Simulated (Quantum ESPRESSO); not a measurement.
A calculation with Quantum ESPRESSO 7.5 of AlP (ASE script, structure from a POSCAR):

Contents of run.py:

```python
import numpy as np
from ase.calculators.espresso import Espresso, EspressoProfile
from ase.io import read

atoms = read('POSCAR')

input_data = {
    'control': {'calculation': 'scf', 'prefix': 'pwscf', 'outdir': './tmp', 'tprnfor': True, 'tstress': True, 'disk_io': 'nowf'},
    'system': {'ecutwfc': 55.0, 'ecutrho': 440.0, 'nbnd': 9, 'occupations': 'smearing', 'smearing': 'fd', 'degauss': 0.00367493},
    'electrons': {'conv_thr': 4e-10, 'electron_maxstep': 120, 'mixing_beta': 0.5},
}
pseudopotentials = {'P': 'P.pbe-n-rrkjus_psl.1.0.0.UPF', 'Al': 'Al.pbe-n-kjpaw_psl.1.0.0.UPF'}
profile = EspressoProfile(command='pw.x', pseudo_dir='pseudo')
dft = Espresso(profile=profile, input_data=input_data, pseudopotentials=pseudopotentials, kpts=(8, 8, 8), koffset=(0, 0, 0))
atoms.calc = dft

print(f'energy {atoms.get_potential_energy():.8f} eV')
print('forces (eV/A)')
print(np.round(atoms.get_forces(), 6))
print('stress (eV/A^3, Voigt)')
print(np.round(atoms.get_stress(), 8))
print(f'Fermi level {dft.get_fermi_level():.4f} eV')
```

The input POSCAR:

```
AlP
1.0
    0.0000000000      2.7255000000      2.7255000000
    2.7255000000      0.0000000000      2.7255000000
    2.7255000000      2.7255000000      0.0000000000
P Al
1 1
Direct
    0.7500000000      0.7500000000      0.7500000000
    0.0000000000      0.0000000000      0.0000000000
```

Potentials or basis: SSSP 1.3 efficiency PBE.

Launch:

```bash
$ OMP_NUM_THREADS=1 python run.py
```

Q: Write the same calculation in another form: native input, structure typed inline.

A: As run:

The input pw.in:

```
&CONTROL
  calculation = 'scf'
  prefix = 'pwscf'
  outdir = './tmp'
  pseudo_dir = './pseudo'
  tprnfor = .true.
  tstress = .true.
  disk_io = 'nowf'
/
&SYSTEM
  ibrav = 0
  nat = 2
  ntyp = 2
  ecutwfc = 55
  ecutrho = 440
  nbnd = 9
  occupations = 'smearing'
  smearing = 'fd'
  degauss = 0.00367493
/
&ELECTRONS
  conv_thr = 4d-10
  electron_maxstep = 120
  mixing_beta = 0.5
/
ATOMIC_SPECIES
P     30.9738 P.pbe-n-rrkjus_psl.1.0.0.UPF
Al    26.9815 Al.pbe-n-kjpaw_psl.1.0.0.UPF
CELL_PARAMETERS angstrom
   0.0000000000    2.7255000000    2.7255000000
   2.7255000000    0.0000000000    2.7255000000
   2.7255000000    2.7255000000    0.0000000000
ATOMIC_POSITIONS crystal
P      0.7500000000    0.7500000000    0.7500000000
Al     0.0000000000    0.0000000000    0.0000000000
K_POINTS automatic
8 8 8 0 0 0
```

Potentials or basis: SSSP 1.3 efficiency PBE.

Launch:

```bash
$ OMP_NUM_THREADS=1 pw.x -in pw.in > pw.out
```

Both were run:

|  | ASE script, structure from a POSCAR | native input, structure typed inline |
| --- | --- | --- |
| Pressure | 2.8 GPa | 2.8 GPa |
| Band gap on the k mesh | 1.57 eV, indirect (least direct gap 3.35 eV) | 1.57 eV, indirect (least direct gap 3.35 eV) |

Keys that steer only the numerical path or the files written may differ.

Of two timed runs behind this (PBE single point; inputs of 2 atoms), the shorter took 15 s of wall time and the longer 16 s, on one thread of Intel Xeon 6975P-C (Granite Rapids). The hosts were shared with other jobs.
